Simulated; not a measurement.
## NMR crystallography of KAuCl₄: given against relaxed positions

Start: an entry of the Crystallography Open Database (COD).

Space group P2_1/c (No. 14); a = 8.6190, b = 6.3500, c = 12.1690 Å, β = 95.72°.

```csv
site,Wyckoff,site symmetry,x,y,z
K,4e,1,0.7869,0.4533,0.3173
Au5,2c,-1,0.0000,0.5000,0.0000
Au7,2d,-1,0.5000,0.5000,0.0000
Cl9,4e,1,0.8716,0.7950,0.0487
Cl13,4e,1,0.6679,0.2438,0.0691
Cl17,4e,1,0.5066,0.6539,0.1699
Cl21,4e,1,0.0970,0.4530,0.1802
```

One atom of each set is listed.

All values are calculated (DFT, PBE, plane waves and PAW, scalar-relativistic, 420 eV cutoff, Γ-centred 4×5×3 k-points, Fermi–Dirac smearing 0.02 eV), not measured.

The largest force at the start is 0.46 eV/Å. Relaxing the ions at fixed cell moves them by 0.043 Å at most (atom 16, Cl) and 0.028 Å rms. End positions:

K (0.7881, 0.4517, 0.3178)
Au5 (0.0000, 0.5000, 0.0000)
Au7 (0.5000, 0.5000, 0.0000)
Cl9 (0.8700, 0.7988, 0.0490)
Cl13 (0.6677, 0.2382, 0.0710)
Cl17 (0.5069, 0.6554, 0.1721)
Cl21 (0.0980, 0.4508, 0.1824)

```json
{"site": "K", "moved (Å)": "0.016", "first shell before": "9 Cl at 3.13–3.55 Å; also 1 Cl at 4.05 Å", "first shell after": "9 Cl at 3.14–3.56 Å; also 1 Cl at 4.06 Å", "V_zz before (10²¹ V/m²)": "-0.75", "η before": "0.42"}
{"site": "Au5", "moved (Å)": "0.000", "first shell before": "4 Cl at 2.28–2.29 Å", "first shell after": "4 Cl at 2.31–2.32 Å", "V_zz before (10²¹ V/m²)": "-4.89", "η before": "0.26"}
{"site": "Au7", "moved (Å)": "0.000", "first shell before": "4 Cl at 2.28 Å", "first shell after": "4 Cl at 2.31 Å", "V_zz before (10²¹ V/m²)": "-2.61", "η before": "0.31"}
{"site": "Cl9", "moved (Å)": "0.028", "first shell before": "1 Au at 2.28 Å", "first shell after": "1 Au at 2.31 Å", "V_zz before (10²¹ V/m²)": "28.7", "η before": "0.04"}
{"site": "Cl13", "moved (Å)": "0.043", "first shell before": "1 Au at 2.28 Å", "first shell after": "1 Au at 2.31 Å", "V_zz before (10²¹ V/m²)": "28.5", "η before": "0.05"}
{"site": "Cl17", "moved (Å)": "0.028", "first shell before": "1 Au at 2.28 Å", "first shell after": "1 Au at 2.31 Å", "V_zz before (10²¹ V/m²)": "29.1", "η before": "0.07"}
{"site": "Cl21", "moved (Å)": "0.031", "first shell before": "1 Au at 2.29 Å", "first shell after": "1 Au at 2.32 Å", "V_zz before (10²¹ V/m²)": "28.2", "η before": "0.07"}
```

(1) How do the gradients change?

## Answers

(1) 

```
site  V_zz after  η after  change of V_zz
   K       -0.77     0.34           -0.02
 Au5       -7.89     0.16           -3.00
 Au7       -6.20     0.23           -3.59
 Cl9        29.2     0.04           +0.45
Cl13        29.0     0.05           +0.50
Cl17        29.6     0.08           +0.48
Cl21        28.7     0.06           +0.48
```

The largest change of V_zz is on Au7, from -2.61 to -6.20. In per cent, |V_zz| changes by +3 on K, +61 to +138 on Au, +2 on Cl (all sites that start above 0.5).

Spin–orbit coupling is left out, which by the program's warning shifts gradients at and beside heavy atoms such as Au by some per cent, and by up to a factor of two.

Run times: of two timed runs behind this (inputs of 24 atoms), the shorter took 3.1 min of wall time and the longer 5.7 min, on one thread of Arm Neoverse V2. Launch command: `dft run input.yaml --threads 1 --pin off --max-ram 3072MiB --backend cpu --events-out ev --progress --plain --runs-dir out`. The hosts were shared with other jobs. The program was a development build.
